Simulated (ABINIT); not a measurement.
LaTe, 2 atoms in the cell. Symmetry: Fm-3m, No. 225, cubic system. Conventional cell: a = 6.436 Å, b = 6.436 Å, c = 6.436 Å, α = 90.00°, β = 90.00°, γ = 90.00°. La (site symmetry m-3m) is surrounded by 6 Te at 3.22 Å. Around Te (site symmetry m-3m) lie 6 La at 3.22 Å. 

| Quantity | Value |
| --- | --- |
| Program | ABINIT 10.8.3 (patched build) |
| Task | band structure |
| Functional | BP86 |
| Potentials or basis | JTH PAW PBE v2.0 |
| Cutoff | 544 eV |
| k mesh | 7 × 7 × 7 |
| Occupations | fermi-dirac, width 0.05 eV |
| Spin | no spin polarisation |
| Fine-grid cutoff | 1088.46 eV |
| Exchange and correlation inside the PAW spheres | full angular mesh (pawxcdev 0, this build's default; the released program takes 1) |

Potentials or basis: JTH PAW PBE v2.0.

The run is started by

```sh
$ abinit run.abi > log 2>&1
```

Hardware: 1 thread of Arm Neoverse V2 (shared host).

Q: Estimate the wall time of this run.

A: Run time: 79 s on 1 thread of Arm Neoverse V2, on a shared host, peak memory 0.19 GiB. Counts: scf iterations 10, mpi ranks 1, k points 20, bands 16, plane waves 1940.
